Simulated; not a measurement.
# EuSi (Cmcm): equation of state

Aim: energy against volume of EuSi in PBE, for its equilibrium volume and stiffness.

Everything below comes from runs of the program. Logs are shortened: lines on timing, memory, paths and dates and some standing lists are left out, and cuts for length are marked.

### 1 Starting point

It takes space group Cmcm (No. 63, orthorhombic). The conventional cell has a = 4.604 Å, b = 11.093 Å, c = 3.947 Å, α = 90.00°, β = 90.00°, γ = 90.00°. Eu (site symmetry m2m) is surrounded by 7 Si at 3.15 to 3.25 Å. Around Si (site symmetry m2m) lie 2 Si at 2.45 Å.

The cell comes from a database or a generator and needn't be the stable form of this composition.

### 2 Single point, PBE, collinear spin, ferromagnetic start, 23.68 Å³/atom (volume scaled by 0.94)

Contents of input.yaml:

```yaml
crystal:
  lattice:
    - [2.2548300231, -5.433473202, 0.0]
    - [2.2548300231, 5.433473202, 0.0]
    - [0.0, 0.0, 3.8659848423]
  atoms:
    - { symbol: Eu, position: [0.85818853, 0.14181147, 0.25], spin: 7.0 }
    - { symbol: Eu, position: [0.14181147, 0.85818853, 0.75], spin: 7.0 }
    - { symbol: Si, position: [0.56507212, 0.43492788, 0.25] }
    - { symbol: Si, position: [0.43492788, 0.56507212, 0.75] }
hamiltonian:
  xc: pbe
  pseudopotentials: { kind: paw }
magnetization:
  spin_polarized: true
kpoints:
  mp_grid: { grid: [6, 6, 7] }
scf:
  occupations: { method: fermi_dirac, width: 0.05 }
output:
  forces: true
  stress: true
  eigenvalues: true
```

Potentials or basis: built-in PAW.

Command:

```console
$ dft run input.yaml --threads 2 --pin off --max-ram 5120MiB --backend cpu --events-out ev --progress --plain --runs-dir out
```

The log of the run:

```text
Warning: RAYON_NUM_THREADS=2 ignored (pool sized by the plan → 2); use --threads N
Engine: dft, aarch64-unknown-linux-gnu
Pseudopotentials: kind: paw
Pseudopotential: Eu, paw, valence charge 17, recommended cutoff 420 eV (normal), Eu.paw
Pseudopotential: Si, paw, valence charge 4, recommended cutoff 420 eV (normal), Si.paw
Functional definition: PBE
  parameter kappa = 0.804
  parameter beta = 0.06672455060314922
  exchange = pbe_x(kappa = kappa, mu = beta*pi^2/3)
  correlation = pbe_c(beta = beta)
Crystal: 4 atoms, lattice volume = 94.729 Å³
Basis set: ecut = 420 eV, 1861 PW (Γ), exchange–correlation on 80×80×54 points (8 copies of the dense FFT grid, shifted against one another)
Bands: 34, of which v1, the nominal top of the filled ones, is band 21 counted from 1 (20 counted from 0)
Symmetry: 8 space group operations
Space group: Cmcm (ITA 63), of the structure as read, at distance tolerance 4.6e-5 Å
Magnetic group: BNS 63.457 (UNI 555), of the structure as read, at distance tolerance 4.6e-5 Å
k-points: 52 of 252
Non-local potential: Eu, projectors of the file, l = 0: 3, l = 1: 2, l = 2: 2, l = 3: 3
Non-local potential: Si, projectors of the file, l = 0: 2, l = 1: 2, l = 2: 2
PAW form: soft (Blöchl's): semilocal exchange-correlation on the pseudo side does not see the compensation charge
PAW one-centre angular grid: Eu, 590 points (default); XC on 64 Gauss nodes
PAW one-centre angular grid: Si, 110 points (default); XC on 64 Gauss nodes
Initial density: superposition of atomic densities (chi_scale 0.1, normalization cell)
Starting moments: Σ|m| = 14 μB on 2 of 4 sites
Initial wavefunctions: pseudopotential atomic-orbital guess
Functional: x = pbe(κ = 0.804, μ = 0.2195149727645171), c = pbe(β = 0.06672455060314922)
iter 1 solved again at ethr=3.06e-3 eV; its pass at ethr=3.10e-3 eV (dr2=1.29e0 eV) is discarded
SCF iter   1: F=—  HF=-18806.259269 eV  |F-HF|=—  |Δ(HF+E_count)|=         —  Δρ=2.83e-2 (↑2.83e-2 ↓2.24e-2)  dr2=1.30e0  dr2_m=4.33e-1  M=13.795 μB ∫|m|=13.872 μB  β_m=0.30  ethr=3.06e-3  ⟨swp⟩=1.0  Hψ=20402  notcnv=0
Mixer restart at iter 1: flushing history
preconditioner: auto → Kerker (q_TF=auto, 2.382 Å⁻¹)  [metal: Δε(μ)=0.006 eV  Ē_g=10.920 eV  σ=0.050 eV  W_gap=0.03  n_scr=26 (ndim 8)  ℏωp=23.5 eV  f_vac=0.000  D(μ)=10.37/eV (n_scr^D=136)]
spin=Collinear: Kerker preconditioning applied to the charge; magnetization (m = ρ↑ − ρ↓) channel mixes plain (no charge-response kernel on spin).
SCF iter   2: F=—  HF=-18806.475783 eV  |F-HF|=—  |Δ(HF+E_count)|=   2.17e-1  Δρ=1.98e-2 (↑1.98e-2 ↓1.66e-2)  dr2=8.15e-1  dr2_m=2.10e-1  M=13.838 μB ∫|m|=13.928 μB  β_m=0.61  ethr=3.06e-3  ⟨swp⟩=2.1  Hψ=4739  notcnv=0
SCF iter   3: F=—  HF=-18806.883489 eV  |F-HF|=—  |Δ(HF+E_count)|=   4.08e-1  Δρ=1.27e-2 (↑1.27e-2 ↓3.73e-3)  dr2=1.80e-1  dr2_m=3.81e-2  M=14.032 μB ∫|m|=14.182 μB  β_m=0.59  ethr=1.94e-3  ⟨swp⟩=3.6  Hψ=7213  notcnv=0  defer=2
SCF iter   4: F=—  HF=-18807.037931 eV  |F-HF|=—  |Δ(HF+E_count)|=   1.54e-1  Δρ=5.23e-3 (↑5.23e-3 ↓2.61e-3)  dr2=5.62e-2  dr2_m=4.35e-3  M=14.101 μB ∫|m|=14.271 μB  β_m=0.80  ethr=4.28e-4  ⟨swp⟩=3.3  Hψ=7727  notcnv=0  defer=83
SCF iter   5: F=—  HF=-18807.121533 eV  |F-HF|=—  |Δ(HF+E_count)|=   8.36e-2  Δρ=1.71e-3 (↑1.71e-3 ↓8.34e-4)  dr2=7.33e-3  dr2_m=4.60e-4  M=14.179 μB ∫|m|=14.373 μB  β_m=0.90  ethr=1.34e-4  ⟨swp⟩=3.4  Hψ=8859  notcnv=0  defer=92
SCF iter   6: F=—  HF=-18807.122964 eV  |F-HF|=—  |Δ(HF+E_count)|=   1.43e-3  Δρ=3.46e-4 (↑3.46e-4 ↓3.18e-4)  dr2=4.49e-4  dr2_m=5.81e-6  M=14.182 μB ∫|m|=14.373 μB  β_m=0.95  ethr=1.75e-5  ⟨swp⟩=2.3  Hψ=7135  notcnv=0  defer=115
SCF iter   7: F=—  HF=-18807.123063 eV  |F-HF|=—  |Δ(HF+E_count)|=   9.90e-5  Δρ=1.20e-4 (↑1.20e-4 ↓1.04e-4)  dr2=6.22e-5  dr2_m=2.39e-6  M=14.181 μB ∫|m|=14.372 μB  β_m=0.97  ethr=1.07e-6  ⟨swp⟩=2.6  Hψ=5812  notcnv=0  defer=115
SCF iter   8: F=—  HF=-18807.124984 eV  |F-HF|=—  |Δ(HF+E_count)|=   1.92e-3  Δρ=9.93e-5 (↑9.93e-5 ↓2.99e-5)  dr2=9.05e-6  dr2_m=2.56e-6  M=14.183 μB ∫|m|=14.375 μB  β_m=0.99  ethr=1.48e-7  ⟨swp⟩=2.7  Hψ=5563  notcnv=0  defer=115
SCF iter   9: F=—  HF=-18807.125000 eV  |F-HF|=—  |Δ(HF+E_count)|=   1.58e-5  Δρ=3.40e-5 (↑3.40e-5 ↓7.40e-6)  dr2=1.07e-6  dr2_m=2.67e-7  M=14.184 μB ∫|m|=14.376 μB  β_m=0.99  ethr=2.16e-8  ⟨swp⟩=2.0  Hψ=5757  notcnv=0  defer=115
SCF iter  10: F=—  HF=-18807.125003 eV  |F-HF|=—  |Δ(HF+E_count)|=   2.56e-6  Δρ=3.39e-6 (↑3.39e-6 ↓2.92e-6)  dr2=1.50e-8  dr2_m=5.05e-9  M=14.184 μB ∫|m|=14.376 μB  β_m=1.00  ethr=2.56e-9  ⟨swp⟩=2.1  Hψ=5782  notcnv=0  defer=115
SCF iter  11: F=—  HF=-18807.125003 eV  |F-HF|=—  |Δ(HF+E_count)|=   4.48e-8  Δρ=1.94e-6 (↑1.94e-6 ↓7.03e-7)  dr2=5.14e-9  dr2_m=8.52e-10  M=14.184 μB ∫|m|=14.376 μB  β_m=1.00  ethr=3.58e-11  ⟨swp⟩=2.9  Hψ=6139  notcnv=0  defer=115
SCF iter  12: F=-18807.125003 eV  HF=-18807.125003 eV  |F-HF|=1.06e-10  |Δ(HF+E_count)|=   7.65e-9  Δρ=2.63e-7 (↑2.05e-7 ↓2.63e-7)  dr2=3.78e-10  dr2_m=8.31e-12  M=14.184 μB ∫|m|=14.376 μB  ethr=1.22e-11  ⟨swp⟩=5.8  Hψ=12388  notcnv=0
SCF 1 converged in 12 iterations: F = -18807.125003 eV  dr2 = 3.78e-10
SCF converged after 12 iterations
Magnetization: 14.1838 μB (28.0919 up, 13.9081 down)
Absolute magnetization: 14.3763 μB (∫|ρ↑−ρ↓|, with the PAW one-centre terms)
Spin contamination: 0.0643 ħ² per cell (⟨S²⟩ above its minimum at these occupations)
Per-site moments (μB) at R_I (Å): [(6.72518612663264, 1.2724902742414335), (6.72518612663264, 1.2724902742414335), (-0.035666380794131626, 0.9879887979330569), (-0.03566638079413123, 0.9879887979330569)]
Free energy (F): -18807.125003 eV
Harris-Foulkes:  -18807.125003 eV  (|F-HF|=1.06e-10)
Internal energy: -18807.081107 eV  (E = F + TS)
E sigma→0 (E₀):  -18807.103055 eV
Entropy (-TS):   -0.043896 eV (-10.974 meV/atom)
Fermi energy:    11.146723 eV
--- Per-component energies (eV) ---
  E_band       = 34.218865
  E_kinetic    = 798.899647
  E_local      = -4068.696562  (includes V_loc(G=0)·N_el)
  E_nonlocal   = 974.282838
  E_hartree    = 1635.542091
  E_xc         = -473.287350
  E_vxc        = -510.220546  (∫ρ·V_xc dr)
  E_paw        = -13788.548588  (= ΣΔE_a)
  E_vpaw       = -431.130567  (= ΣTr[D̂ρ^β])
  E_aug_tail   = 0.000013  (compensation charges beyond the density's cutoff)
  E_ewald      = -3885.273194
  E_smearing   = -0.043896  (= −TS)
  E_closure    = -0.000000  (closes the sum)
  Σ components = -18807.125003   (vs F -18807.125003, Δ=0.00e0)
--- Forces (eV/Å), atoms counted from 1 ---
  atom   1  Eu     0.00000000     0.05398839     0.00000000
  atom   2  Eu     0.00000000    -0.05398839     0.00000000
  atom   3  Si     0.00000000    -0.33176166     0.00000000
  atom   4  Si     0.00000000     0.33176166     0.00000000
  max |Σ_I F_I| component: 0.00e0 eV/Å
--- Stress (GPa, compression-positive) ---
        1.795172       0.000000       0.000000
        0.000000       2.857367       0.000000
        0.000000       0.000000       3.672619
  P = ⅓ Tr σ = 2.7751 GPa (27.751 kbar)
--- Band table (eV; the first three rows and the last of 104) ---
  k-point 0 ↑: bands = ["-29.9788", "-29.9186", "-9.0121", "-8.7824", "-8.6680", "-8.6624", "-8.4814", "-8.4473", "0.9942", "5.7496", "8.6373", "8.7994", "9.2896", "9.9791", "10.6442", "10.6780", "10.7210", "10.7565", "10.7833", "10.7934", "10.8039", "10.8042", "10.8202", "10.8537", "10.8790", "10.9019", "10.9330", "10.9860", "11.8973", "12.5566", "13.4817", "14.3014", "14.3703", "14.4402"]
  k-point 1 ↑: bands = ["-29.9735", "-29.9192", "-8.9813", "-8.7700", "-8.7070", "-8.6667", "-8.5161", "-8.5023", "1.2103", "5.7994", "8.1316", "8.8049", "8.8619", "10.5269", "10.5620", "10.6556", "10.6854", "10.7447", "10.7701", "10.7831", "10.8160", "10.8255", "10.8344", "10.8663", "10.8752", "10.8963", "10.9245", "11.3095", "11.7474", "11.8098", "13.2021", "13.8999", "14.3020", "14.6399"]
  k-point 2 ↑: bands = ["-29.9598", "-29.9222", "-8.8971", "-8.7998", "-8.7389", "-8.6715", "-8.6671", "-8.5643", "1.8330", "5.3371", "7.4293", "8.8529", "9.3580", "10.1298", "10.3193", "10.6745", "10.6932", "10.7342", "10.7587", "10.7664", "10.8093", "10.8280", "10.8536", "10.8671", "10.8946", "10.8979", "10.9053", "11.0948", "11.1817", "11.5958", "13.3948", "13.6449", "14.3514", "15.0526"]
  k-point 51 ↓: bands = ["-26.8965", "-26.8950", "-6.8499", "-6.8224", "-6.4386", "-6.3671", "-6.2253", "-6.2013", "3.1174", "4.3232", "7.7700", "8.8699", "9.7623", "10.2019", "12.0063", "12.5632", "13.2209", "13.3429", "13.7834", "13.8611", "15.1232", "15.1385", "15.5261", "15.5318", "15.5565", "15.5642", "15.5804", "15.5936", "15.5947", "15.6204", "15.6877", "15.7710", "15.8832", "16.0085"]
```

Run time: 29 s. Hardware: 2 threads of Arm Neoverse N1, shared host; peak memory 0.57 GiB.

Results:

- Free energy: -18807.1250 eV
- Pressure: 2.8 GPa
- Largest force: 0.332 eV/Å
- Band gap on the k mesh: none (metal or under the smearing width)
- Net moment: 14.18 μB per cell
- Absolute moment: 14.38 μB per cell
- Site moments: Eu +6.73; Si -0.04 μB

Caveat: spin-orbit coupling is left out, which moves the levels of the heavy elements; without U or exact exchange the f levels are misplaced, which can close gaps and shift moments and volumes.

### 3 Single point, PBE, collinear spin, ferromagnetic start, 24.19 Å³/atom (volume scaled by 0.96)

Changes to input.yaml since step 2:

```diff
@@ -2,5 +2,5 @@
   lattice:
-    - [2.2548300231, -5.433473202, 0.0]
-    - [2.2548300231, 5.433473202, 0.0]
-    - [0.0, 0.0, 3.8659848423]
+    - [2.2707096309, -5.4717383585, 0.0]
+    - [2.2707096309, 5.4717383585, 0.0]
+    - [0.0, 0.0, 3.8932109846]
   atoms:
@@ -23 +23,5 @@
   eigenvalues: true
+  write_density: true
+  write_potential: true
+  elf: true
+  volumetric_format: npy
```

Potentials or basis: built-in PAW.

Command:

```console
$ dft run input.yaml --threads 2 --pin off --max-ram 5120MiB --backend cpu --events-out ev --progress --plain --runs-dir out
```

Run time: 34 s. Hardware: 2 threads of Arm Neoverse N1, shared host; peak memory 0.58 GiB.

Results (log left out):

- Free energy: -18807.1512 eV
- Pressure: 1.4 GPa
- Largest force: 0.270 eV/Å
- Band gap on the k mesh: none (metal or under the smearing width)
- Net moment: 14.20 μB per cell
- Absolute moment: 14.39 μB per cell
- Site moments: Eu +6.74; Si -0.04 μB

Caveat: spin-orbit coupling is left out, which moves the levels of the heavy elements; without U or exact exchange the f levels are misplaced, which can close gaps and shift moments and volumes.

### 4 Single point, PBE, collinear spin, ferromagnetic start, 24.69 Å³/atom (volume scaled by 0.98)

Changes to input.yaml since step 3:

```diff
@@ -2,5 +2,5 @@
   lattice:
-    - [2.2707096309, -5.4717383585, 0.0]
-    - [2.2707096309, 5.4717383585, 0.0]
-    - [0.0, 0.0, 3.8932109846]
+    - [2.2863701922, -5.5094756776, 0.0]
+    - [2.2863701922, 5.5094756776, 0.0]
+    - [0.0, 0.0, 3.9200615641]
   atoms:
@@ -23,5 +23 @@
   eigenvalues: true
-  write_density: true
-  write_potential: true
-  elf: true
-  volumetric_format: npy
```

Command:

```console
$ dft run input.yaml --threads 2 --pin off --max-ram 5120MiB --backend cpu --events-out ev --progress --plain --runs-dir out
```

Run time: 30 s. Hardware: 2 threads of Arm Neoverse N1, shared host; peak memory 0.58 GiB.

It converged, with:

| Item | Value |
| --- | --- |
| Free energy | -18807.1609 eV |
| Pressure | 0.2 GPa |
| Largest force | 0.213 eV/Å |
| Band gap on the k mesh | none (metal or under the smearing width) |
| Net moment | 14.21 μB per cell |
| Absolute moment | 14.40 μB per cell |
| Site moments | Eu +6.75; Si -0.04 μB |

Caveat: spin-orbit coupling is left out, which moves the levels of the heavy elements; without U or exact exchange the f levels are misplaced, which can close gaps and shift moments and volumes.

### 5 Single point, PBE, collinear spin, ferromagnetic start, 25.19 Å³/atom

Changes to input.yaml since step 4:

```diff
@@ -2,5 +2,5 @@
   lattice:
-    - [2.2863701922, -5.5094756776, 0.0]
-    - [2.2863701922, 5.5094756776, 0.0]
-    - [0.0, 0.0, 3.9200615641]
+    - [2.3018191081, -5.5467029939, 0.0]
+    - [2.3018191081, 5.5467029939, 0.0]
+    - [0.0, 0.0, 3.94654927]
   atoms:
```

Command:

```console
$ dft run input.yaml --threads 2 --pin off --max-ram 5120MiB --backend cpu --events-out ev --progress --plain --runs-dir out
```

It took 33 s on 2 threads of Arm Neoverse N1, shared host; peak memory 0.6 GiB.

It converged, with:

```
Free energy            : -18807.1560 eV
Pressure               : -0.9 GPa
Largest force          : 0.161 eV/Å
Band gap on the k mesh : none (metal or under the smearing width)
Net moment             : 14.22 μB per cell
Absolute moment        : 14.42 μB per cell
Site moments           : Eu +6.76; Si -0.04 μB
```

Caveat: spin-orbit coupling is left out, which moves the levels of the heavy elements; without U or exact exchange the f levels are misplaced, which can close gaps and shift moments and volumes.

### 6 Single point, PBE, collinear spin, ferromagnetic start, 25.70 Å³/atom (volume scaled by 1.02)

Changes to input.yaml since step 5:

```diff
@@ -2,5 +2,5 @@
   lattice:
-    - [2.3018191081, -5.5467029939, 0.0]
-    - [2.3018191081, 5.5467029939, 0.0]
-    - [0.0, 0.0, 3.94654927]
+    - [2.3170633875, -5.5834371968, 0.0]
+    - [2.3170633875, 5.5834371968, 0.0]
+    - [0.0, 0.0, 3.9726861196]
   atoms:
```

Potentials or basis: built-in PAW.

Command:

```console
$ dft run input.yaml --threads 2 --pin off --max-ram 5120MiB --backend cpu --events-out ev --progress --plain --runs-dir out
```

Run time: 32 s. Hardware: 2 threads of Arm Neoverse N1, shared host; peak memory 0.6 GiB.

It converged, with:

| Property | Result |
| --- | --- |
| Free energy | -18807.1379 eV |
| Pressure | -1.9 GPa |
| Largest force | 0.112 eV/Å |
| Band gap on the k mesh | none (metal or under the smearing width) |
| Net moment | 14.23 μB per cell |
| Absolute moment | 14.43 μB per cell |
| Site moments | Eu +6.77; Si -0.04 μB |

Caveat: spin-orbit coupling is left out, which moves the levels of the heavy elements; without U or exact exchange the f levels are misplaced, which can close gaps and shift moments and volumes.

### 7 Single point, PBE, collinear spin, ferromagnetic start, 26.20 Å³/atom (volume scaled by 1.04)

Changes to input.yaml since step 6:

```diff
@@ -2,5 +2,5 @@
   lattice:
-    - [2.3170633875, -5.5834371968, 0.0]
-    - [2.3170633875, 5.5834371968, 0.0]
-    - [0.0, 0.0, 3.9726861196]
+    - [2.3321096753, -5.6196942985, 0.0]
+    - [2.3321096753, 5.6196942985, 0.0]
+    - [0.0, 0.0, 3.9984835055]
   atoms:
```

Command:

```console
$ dft run input.yaml --threads 2 --pin off --max-ram 5120MiB --backend cpu --events-out ev --progress --plain --runs-dir out
```

Wall time 33 s (2 threads of Arm Neoverse N1, shared host); peak memory 0.6 GiB.

Results (log left out):

```yaml
Free_energy: -18807.1080 eV
Pressure: -2.8 GPa
Largest_force: 0.133 eV/Å
Band_gap_on_the_k_mesh: none (metal or under the smearing width)
Net_moment: 14.23 μB per cell
Absolute_moment: 14.44 μB per cell
Site_moments: Eu +6.78; Si -0.04 μB
```

Caveat: spin-orbit coupling is left out, which moves the levels of the heavy elements; without U or exact exchange the f levels are misplaced, which can close gaps and shift moments and volumes.

### 8 Single point, PBE, collinear spin, ferromagnetic start, 26.71 Å³/atom (volume scaled by 1.06)

Changes to input.yaml since step 7:

```diff
@@ -2,5 +2,5 @@
   lattice:
-    - [2.3321096753, -5.6196942985, 0.0]
-    - [2.3321096753, 5.6196942985, 0.0]
-    - [0.0, 0.0, 3.9984835055]
+    - [2.3469642775, -5.6554894947, 0.0]
+    - [2.3469642775, 5.6554894947, 0.0]
+    - [0.0, 0.0, 4.02395224]
   atoms:
```

Command:

```console
$ dft run input.yaml --threads 2 --pin off --max-ram 5120MiB --backend cpu --events-out ev --progress --plain --runs-dir out
```

Wall time 35 s (2 threads of Arm Neoverse N1, shared host); peak memory 0.61 GiB.

The run converged. Its results:

```yaml
Free_energy: -18807.0675 eV
Pressure: -3.6 GPa
Largest_force: 0.162 eV/Å
Band_gap_on_the_k_mesh: none (metal or under the smearing width)
Net_moment: 14.24 μB per cell
Absolute_moment: 14.45 μB per cell
Site_moments: Eu +6.79; Si -0.04 μB
```

Caveat: spin-orbit coupling is left out, which moves the levels of the heavy elements; without U or exact exchange the f levels are misplaced, which can close gaps and shift moments and volumes.

### 9 Equation of state, PBE, collinear spin, ferromagnetic start

Potentials or basis: built-in PAW.

No new run: the results of the series are fitted here.

Results:

- Equilibrium volume: 24.76 Å³/atom
- Bulk modulus at fixed shape and positions: 56 GPa
- Pressure derivative of the bulk modulus: 4.4

Energy against volume, from the lowest point:
| volume (Å³/atom) | energy (meV/atom) |
| --- | --- |
| 23.682 | 8.98 |
| 24.186 | 2.44 |
| 24.690 | 0.00 |
| 25.194 | 1.24 |
| 25.698 | 5.75 |
| 26.202 | 13.23 |
| 26.705 | 23.35 |

Caveat: the cell was scaled at fixed shape and fractional positions, which overstates the stiffness of a crystal with free parameters, most of all of layers and chains; spin-orbit coupling is left out, which moves the levels of the heavy elements; without U or exact exchange the f levels are misplaced, which can close gaps and shift moments and volumes.
